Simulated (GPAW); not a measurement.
# SnTe (Fm-3m) in GPAW: settings compared, part 2 of 2

GPAW 26.7.0. The steps go on from the part before.

**4. Band structure, PBE**

run.py reads:

```python
from ase.dft.bandgap import bandgap
from ase.io import read, write
from ase.units import GPa
from gpaw import GPAW, PW

atoms = read('SnTe.xyz')

calc = GPAW(mode=PW(600),
            xc='PBE',
            kpts={'size': (7, 7, 7), 'gamma': True},
            occupations={'name': 'fermi-dirac', 'width': 0.05},
            nbands=19,
            convergence={'density': 1e-05, 'energy': 1e-05},
            maxiter=150,
            txt='gpaw.txt')
atoms.calc = calc
energy = atoms.get_potential_energy()
forces = atoms.get_forces()
stress = atoms.get_stress()
calc.write('gs.gpw')
write('result.traj', atoms)
print(f'Energy: {energy:.6f} eV')
print('Forces (eV/A):')
print(forces.round(4))
print('Stress (GPa):', (stress / GPa).round(3))
print('Fermi level:', round(calc.get_fermi_level(), 4), 'eV')
print(f'Gap: {bandgap(calc)[0]:.4f} eV, direct: {bandgap(calc, direct=True)[0]:.4f} eV')

path = atoms.cell.bandpath('GXWKGLUWLK,UX', npoints=100, eps=1e-4)
bs_calc = calc.fixed_density(kpts=path, symmetry='off', nbands=32,
                             convergence={'bands': 'CBM+6.0', 'eigenstates': 1e-6}, txt='bands.txt')
bs = bs_calc.band_structure()
bs.write('bs.json')
print(f'Gap on the path: {bandgap(bs_calc)[0]:.4f} eV')
```

SnTe.xyz reads:

```xyz
2
Lattice="0.0000000000 3.1508500000 3.1508500000 3.1508500000 0.0000000000 3.1508500000 3.1508500000 3.1508500000 0.0000000000" Properties=species:S:1:pos:R:3 pbc="T T T"
Te     3.1508500000      3.1508500000      3.1508500000
Sn     0.0000000000      0.0000000000      0.0000000000
```

Potentials or basis: GPAW PAW data sets (gpaw-data 1.2.1), pw.

The run is started by

```
OMP_NUM_THREADS=1 python run.py
```

gpaw.txt:

```text
__  _  _
 | _ |_)|_||  |
 |__||  | ||/\| - 26.7.0

Input parameters:
  mode=PW(ecut=600.0),
  convergence={'density': 1e-05, 'energy': 1e-05},
  kpts=MonkhorstPack(size=(7, 7, 7), gamma=True),
  maxiter=150,
  nbands=19,
  occupations=Occupations(name='fermi-dirac', width=0.05),
  xc=XC(name='PBE')

Diagonalizing LCAO Hamiltonian
Converting LCAO to pw mode

                 Te

       Sn

Atoms  # Å, Bohr magnetons
|   | symbol |        x |        y |        z |    initial magnetic moments |
|---|--------|----------|----------|----------|-----------------------------|
| 0 |     Te | 3.150850 | 3.150850 | 3.150850 | ( 0.0000,  0.0000,  0.0000) |
| 1 |     Sn | 0.000000 | 0.000000 | 0.000000 | ( 0.0000,  0.0000,  0.0000) |

Unit cell  # Å
| periodic |        x |        y |        z |  lengths |    angles |
|----------|----------|----------|----------|----------|-----------|
|      yes | 0.000000 | 3.150850 | 3.150850 | 4.455975 | 60.000000 |
|      yes | 3.150850 | 0.000000 | 3.150850 | 4.455975 | 60.000000 |
[... 203 lines left out ...]
  Kinetic:          14.543889
  Coulomb:         -14.628696
  Zero:              0.154292
  External:          0.000000
  Xc:               -7.886639
  Entropy:          -0.000076
  Spinorbit:         0.000000
  ----------------------------
  Free energy:      -7.817230
  Extrapolated:     -7.817192

dipole moment: (-21.376035, -21.376035, -21.376035)  # |e|*Ang

Fermi level: 6.535
Eigenvalues  # (at kpt = [0.000, 0.000, 0.000])
| band index |      eig [eV] | occ [0-2] |
|------------|---------------|-----------|
|          0 |       -15.426 |     2.000 |
|        ... |               |           |
|          2 |       -15.419 |     2.000 |
|          3 |       -15.419 |     2.000 |
|          4 |       -15.419 |     2.000 |
|          5 |        -6.331 |     2.000 |
|          6 |         1.803 |     2.000 |
|          7 |         4.304 |     2.000 |
[... 9 lines left out ...]
|         17 |        13.376 |     0.000 |
|         18 |        13.376 |     0.000 |

Gap: 0.662 eV
Transition (v -> c):
  (s=0, k=19, n=9, [0.43, 0.43, 0.43]) -> (s=0, k=19, n=10, [0.43, 0.43, 0.43])
No difference between direct/indirect transitions

Forces  # eV/Ang
|       x |        y |        z |
|---------|----------|----------|
| 0.00000 | -0.00000 | -0.00000 |  # Te   0
| 0.00000 | -0.00000 | -0.00000 |  # Sn   1

Stress tensor  # eV/Ang^3
|         x |         y |         z |
|-----------|-----------|-----------|
| -0.012159 |  0.000000 | -0.000000 |
|  0.000000 | -0.012159 | -0.000000 |
| -0.000000 | -0.000000 | -0.012159 |

# Writing to gs.gpw (mode='')
```

stdout:

```text
Energy: -7.817192 eV
Forces (eV/A):
[[ 0. -0. -0.]
 [ 0. -0. -0.]]
Stress (GPa): [-1.948 -1.948 -1.948 -0.    -0.     0.   ]
Fermi level: 6.5348 eV
Gap: 0.6625 eV, direct: 0.6625 eV
Gap on the path: 0.0992 eV
```

What came out:

| Item | Value |
| --- | --- |
| Free energy | -7.8172 eV |
| Pressure | 1.9 GPa |
| Band gap along the path | 0.10 eV, indirect (least direct gap 0.11 eV) |

Levels at the corners of the path, in eV from the Fermi level:
| point | band 8 | band 9 | band 10 | band 11 | band 12 | band 13 |
| --- | --- | --- | --- | --- | --- | --- |
| Γ | -2.23 | -2.23 | -2.23 | 3.27 | 3.27 | 3.27 |
| X | -5.66 | -3.83 | -3.83 | 2.11 | 4.84 | 4.84 |
| W | -4.91 | -4.91 | -0.90 | 0.77 | 4.56 | 4.56 |
| K | -5.26 | -3.33 | -2.79 | 2.94 | 3.01 | 4.13 |
| Γ | -2.23 | -2.23 | -2.23 | 3.27 | 3.27 | 3.27 |
| L | -1.89 | -1.89 | -0.06 | 0.04 | 0.29 | 0.29 |
| U | -5.26 | -3.33 | -2.79 | 2.94 | 3.01 | 4.13 |
| W | -4.91 | -4.91 | -0.90 | 0.77 | 4.56 | 4.56 |
| L | -1.89 | -1.89 | -0.06 | 0.04 | 0.29 | 0.29 |
| K | -5.26 | -3.33 | -2.79 | 2.94 | 3.01 | 4.13 |
| U | -5.26 | -3.33 | -2.79 | 2.94 | 3.01 | 4.13 |
| X | -5.66 | -3.83 | -3.83 | 2.11 | 4.84 | 4.84 |

Caveat: this odd mesh misses L, where the gap lies, so gap, dielectric constants and Born charges aren't listed; spin-orbit coupling is left out, which moves the levels of the heavy elements.

**5. Band structure, PBE, spin-orbit coupling, no magnetisation**

Changes to run.py since step 4:

```diff
@@ -1 +1,2 @@
+import numpy as np
 from ase.dft.bandgap import bandgap
@@ -4,4 +5,5 @@
 from gpaw import GPAW, PW
+from gpaw.spinorbit import soc_eigenstates
 
-atoms = read('SnTe.xyz')
+atoms = read('POSCAR')
 
@@ -9,3 +11,3 @@
             xc='PBE',
-            kpts={'size': (7, 7, 7), 'gamma': True},
+            kpts={'size': (5, 5, 5), 'gamma': True},
             occupations={'name': 'fermi-dirac', 'width': 0.05},
@@ -28,3 +30,3 @@
 
-path = atoms.cell.bandpath('GXWKGLUWLK,UX', npoints=100, eps=1e-4)
+path = atoms.cell.bandpath('GXWKGLUWLK,UX', npoints=80, eps=1e-4)
 bs_calc = calc.fixed_density(kpts=path, symmetry='off', nbands=32,
@@ -34 +36,7 @@
 print(f'Gap on the path: {bandgap(bs_calc)[0]:.4f} eV')
+
+soc = soc_eigenstates(bs_calc, theta=0, phi=0)
+np.savetxt('soc_bands.dat', soc.eigenvalues(), fmt='%.4f')
+mesh = soc_eigenstates('gs.gpw', theta=0, phi=0)
+np.savetxt('soc_mesh.dat', mesh.eigenvalues(), fmt='%.4f')
+print('Fermi level with spin-orbit coupling:', round(mesh.fermi_level, 4), 'eV')
```

POSCAR reads:

```
SnTe
1.0
    0.0000000000      3.1508500000      3.1508500000
    3.1508500000      0.0000000000      3.1508500000
    3.1508500000      3.1508500000      0.0000000000
Te Sn
1 1
Direct
    0.5000000000      0.5000000000      0.5000000000
    0.0000000000      0.0000000000      0.0000000000
```

The run is started by

```
OMP_NUM_THREADS=1 python run.py
```

Results (log left out):

```
Free energy             : -7.8173 eV
Pressure                : 2.0 GPa
Band gap along the path : 0.26 eV, indirect (least direct gap 0.30 eV)
```

Levels at the corners of the path, in eV from the Fermi level:
| point | band 16 | band 17 | band 18 | band 19 | band 20 | band 21 | band 22 | band 23 | band 24 | band 25 |
| --- | --- | --- | --- | --- | --- | --- | --- | --- | --- | --- |
| Γ | -2.78 | -1.86 | -1.86 | -1.86 | -1.86 | 2.71 | 2.71 | 3.64 | 3.64 | 3.64 |
| X | -5.62 | -4.01 | -4.01 | -3.52 | -3.52 | 2.18 | 2.18 | 4.49 | 4.49 | 5.32 |
| W | -4.96 | -4.76 | -4.76 | -0.84 | -0.84 | 0.82 | 0.82 | 4.51 | 4.51 | 4.75 |
| K | -5.22 | -3.35 | -3.35 | -2.65 | -2.65 | 2.78 | 2.78 | 3.29 | 3.29 | 4.21 |
| Γ | -2.78 | -1.86 | -1.86 | -1.86 | -1.86 | 2.71 | 2.71 | 3.64 | 3.64 | 3.64 |
| L | -2.19 | -1.53 | -1.53 | -0.15 | -0.15 | 0.16 | 0.16 | 0.30 | 0.30 | 0.54 |
| U | -5.22 | -3.35 | -3.35 | -2.65 | -2.65 | 2.78 | 2.78 | 3.29 | 3.29 | 4.21 |
| W | -4.96 | -4.76 | -4.76 | -0.84 | -0.84 | 0.82 | 0.82 | 4.51 | 4.51 | 4.75 |
| L | -2.19 | -1.53 | -1.53 | -0.15 | -0.15 | 0.16 | 0.16 | 0.30 | 0.30 | 0.54 |
| K | -5.22 | -3.35 | -3.35 | -2.65 | -2.65 | 2.78 | 2.78 | 3.29 | 3.29 | 4.21 |
| U | -5.22 | -3.35 | -3.35 | -2.65 | -2.65 | 2.78 | 2.78 | 3.29 | 3.29 | 4.21 |
| X | -5.62 | -4.01 | -4.01 | -3.52 | -3.52 | 2.18 | 2.18 | 4.49 | 4.49 | 5.32 |

Caveat: this odd mesh misses L, where the gap lies, so gap, dielectric constants and Born charges aren't listed; spin-orbit coupling was added after a scalar SCF, so levels and gaps hold it while energy, forces, pressure and moments don't; this program's spin-orbit splittings come out too wide for heavy elements.

**6. Band structure, LDA**

run.py reads:

```python
from ase.dft.bandgap import bandgap
from ase.io import read, write
from ase.units import GPa
from gpaw import GPAW, PW

atoms = read('SnTe.xyz')

calc = GPAW(mode=PW(600),
            xc='LDA',
            kpts={'size': (7, 7, 7), 'gamma': True},
            occupations={'name': 'fermi-dirac', 'width': 0.05},
            nbands=19,
            convergence={'density': 1e-05, 'energy': 1e-05},
            maxiter=150,
            txt='gpaw.txt')
atoms.calc = calc
energy = atoms.get_potential_energy()
forces = atoms.get_forces()
stress = atoms.get_stress()
calc.write('gs.gpw')
write('result.traj', atoms)
print(f'Energy: {energy:.6f} eV')
print('Forces (eV/A):')
print(forces.round(4))
print('Stress (GPa):', (stress / GPa).round(3))
print('Fermi level:', round(calc.get_fermi_level(), 4), 'eV')
print(f'Gap: {bandgap(calc)[0]:.4f} eV, direct: {bandgap(calc, direct=True)[0]:.4f} eV')

path = atoms.cell.bandpath('GXWKGLUWLK,UX', npoints=100, eps=1e-4)
bs_calc = calc.fixed_density(kpts=path, symmetry='off', nbands=32,
                             convergence={'bands': 'CBM+6.0', 'eigenstates': 1e-6}, txt='bands.txt')
bs = bs_calc.band_structure()
bs.write('bs.json')
print(f'Gap on the path: {bandgap(bs_calc)[0]:.4f} eV')
```

SnTe.xyz is that of step 4.

Potentials or basis: the program's PAW data sets (release 1.2.1) made for this functional, pw.

The run is started by

```
OMP_NUM_THREADS=1 python run.py
```

Results (log left out):

```
Free energy             : -9.1350 eV
Pressure                : -1.8 GPa
Band gap along the path : 0.11 eV, indirect (least direct gap 0.11 eV)
```

Levels at the corners of the path, in eV from the Fermi level:
| point | band 8 | band 9 | band 10 | band 11 | band 12 | band 13 |
| --- | --- | --- | --- | --- | --- | --- |
| Γ | -2.15 | -2.15 | -2.15 | 3.26 | 3.26 | 3.26 |
| X | -5.58 | -3.74 | -3.74 | 2.19 | 4.82 | 4.82 |
| W | -4.83 | -4.83 | -0.84 | 0.78 | 4.61 | 4.61 |
| K | -5.18 | -3.25 | -2.75 | 2.97 | 3.03 | 4.17 |
| Γ | -2.15 | -2.15 | -2.15 | 3.26 | 3.26 | 3.26 |
| L | -1.79 | -1.79 | -0.08 | 0.04 | 0.32 | 0.32 |
| U | -5.18 | -3.25 | -2.75 | 2.97 | 3.03 | 4.17 |
| W | -4.83 | -4.83 | -0.84 | 0.78 | 4.61 | 4.61 |
| L | -1.79 | -1.79 | -0.08 | 0.04 | 0.32 | 0.32 |
| K | -5.18 | -3.25 | -2.75 | 2.97 | 3.03 | 4.17 |
| U | -5.18 | -3.25 | -2.75 | 2.97 | 3.03 | 4.17 |
| X | -5.58 | -3.74 | -3.74 | 2.19 | 4.82 | 4.82 |

Caveat: this odd mesh misses L, where the gap lies, so gap, dielectric constants and Born charges aren't listed; spin-orbit coupling is left out, which moves the levels of the heavy elements.

**7. Overview**

```csv
task,level,potentials or basis,spin,k mesh,band path,band points,data set,spin axis theta (degrees),spin axis phi (degrees),pressure (GPa)
band structure,LDA,"JTH PAW 2.0, LDA, pw",off,6 × 6 × 6,"GXWKGLUWLK,UX",60,"Sn jth, Te jth",-,-,-1.6
equation of state,r2SCAN+D4,"GPAW PAW data sets (gpaw-data 1.2.1), pw",off,6 × 6 × 6,-,-,-,-,-,-
band structure,PBE,"GPAW PAW data sets (gpaw-data 1.2.1), pw",off,7 × 7 × 7,"GXWKGLUWLK,UX",100,-,-,-,1.9
band structure,PBE,"GPAW PAW data sets (gpaw-data 1.2.1), pw","SOC, no magnetisation",5 × 5 × 5,"GXWKGLUWLK,UX",80,-,0,0,2.0
band structure,LDA,"the program's PAW data sets (release 1.2.1) made for this functional, pw",off,7 × 7 × 7,"GXWKGLUWLK,UX",100,-,-,-,-1.8
```

Alike in all rows: cell as given; cutoff (eV) 600; smearing fermi-dirac 0.05 eV.

Caveats: spin-orbit coupling is left out, which moves the levels of the heavy elements (some runs); the program truncates these outside data sets (some runs); the PAW data sets were made with another functional, which shifts forces and pressure a little (some runs); spin-orbit coupling was added after a scalar SCF, so levels and gaps hold it while energy, forces, pressure and moments don't (some runs); this program's spin-orbit splittings come out too wide for heavy elements (some runs).

Absolute energies hang on the potentials; compare differences alone.

**8. Against experiment**

Step 2. Against the measured gap of SnTe, 0.18 eV (direct; 300 K; a printed reference work, textbook), the calculated 0.14 eV is off by -0.04 eV. Spin-orbit coupling on Sn, Te is left out. The value is that of LDA, without temperature or zero-point motion. Semilocal functionals fall short of measured gaps as a rule.

Step 4. A measured gap of SnTe is 0.18 eV (direct; 300 K; a printed reference work, textbook); the calculated 0.10 eV misses it by -0.08 eV. Spin-orbit coupling on Sn, Te is left out. The value is that of PBE, without temperature or zero-point motion. Semilocal functionals fall short of measured gaps as a rule.

Step 5. Measured gap of SnTe: 0.18 eV (direct; 300 K; a printed reference work, textbook). This calculation gives 0.26 eV (+0.08 eV). The value is that of PBE, without temperature or zero-point motion.

Step 6. Measured gap of SnTe: 0.18 eV (direct; 300 K; a printed reference work, textbook). This calculation gives 0.11 eV (-0.07 eV). Spin-orbit coupling on Sn, Te is left out. The value is that of LDA, without temperature or zero-point motion. Semilocal functionals fall short of measured gaps as a rule.
